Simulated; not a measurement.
# A series in volume scale on CaPd

Periodic Kohn-Sham DFT of a crystal at fixed atoms, scaled to volume_scale times the given cell; pressure positive in compression, energy less spherical unpolarised free atoms, largest_vzz the field gradient of largest size among the nuclei. The results are calculated, by an electronic-structure code.

The cell before it is scaled or strained (space group Pm-3m, No. 221):
```
cell vectors (Å)
   3.5057     0.0000     0.0000
   0.0000     3.5057     0.0000
   0.0000     0.0000     3.5057
atoms (fractions of the cell vectors)
Ca  0.00000  0.00000  0.00000
Pd  0.50000  0.50000  0.50000
```

Settings of every row: method all-electron LAPW; functional PBEsol; relativity scalar; k mesh 12x12x12; filling fermi-dirac; smearing width 0.05 eV; basis error target 0.25 meV/atom; nucleus gaussian.

Atom start moment: 0 on all atoms.

Limits: the cell comes from a prototype or a list of computed structures and needn't be the stable phase.

```csv
row,volume scale,V (Å³/atom),pressure (GPa),energy less free atoms (eV/atom)
1,0.9405,20.261,1.971,-3.892
2,0.97,20.896,?,?
3,1,21.542,-1.926,-3.8913
4,1.03,22.189,-3.452,-3.8803
5,1.06,22.835,-4.744,-3.8637
```

Question: what pressure and energy less free atoms should row 2 give?

Worked fit of pressure. Take u = (V_r/V)^(2/3) − 1 with V_r = 21.866 Å³ an atom, which is twice the finite (Eulerian) strain; such expansions in the strain, on which the Birch-Murnaghan equation of state is built, carry the rest volume and the bulk modulus. The shown rows have u = 0.05214, 0.01, -0.00973, -0.02849. Least squares give pressure = −2.7232 + 77.639 × u + 237.48 × u² GPa; a straight line predicts inner rows, each left out in turn, worse (root mean square 0.24 against 0.0084 GPa). The rows lie off it by 0.000, -0.003, 0.004, -0.002. The pressure vanishes at u = 0.0320, or V = 20.86 Å³ an atom, and there the bulk modulus at fixed shape and fractions is B = −V dP/dV = (2/3)(1 + u) dP/du = 63.9 GPa. The withheld row has u = 0.03071, so the fit gives −2.7232 + 77.639 × (0.03071) + 237.48 × (0.03071)² = -0.115 GPa.

The calculation gave -0.122 GPa. The fit lies 0.007 GPa (5.7 % of the value, 0.1 % of the column's range) above it; its largest miss of a shown row is 0.004 GPa.

Worked fit of energy less free atoms. Take u = (V_r/V)^(2/3) − 1 with V_r = 21.866 Å³ an atom, which is twice the finite (Eulerian) strain; such expansions in the strain, on which the Birch-Murnaghan equation of state is built, carry the rest volume and the bulk modulus. The shown rows have u = 0.05214, 0.01, -0.00973, -0.02849. Least squares give energy less free atoms = −3.88657 − 0.5564 × u + 8.673 × u² eV/atom; a straight line predicts inner rows, each left out in turn, worse (root mean square 0.0086 against 8.2e-05 eV/atom). All shown rows lie on it to the printed digit. Its lowest point lies at u = 0.0321, or V = 20.85 Å³ an atom, and the curvature there gives the bulk modulus at fixed shape and fractions, B = (4/9)(1 + u)² E″(u)/V = 63.1 GPa. The withheld row has u = 0.03071, so the fit gives −3.88657 − 0.5564 × (0.03071) + 8.673 × (0.03071)² = -3.8955 eV/atom.

The calculation gave -3.8955 eV/atom. The fit meets it to the printed digit.

Time and hardware: 5 timed runs behind this (inputs of 2 atoms) took 22 to 30 s of wall time each (median 23 s), on one thread of Arm Neoverse V1. Launch command: `dft run input.yaml --threads 1 --pin off --max-ram 2048MiB --backend cpu --events-out ev --progress --plain --runs-dir out`. The hosts were shared with other jobs. The program was a development build.
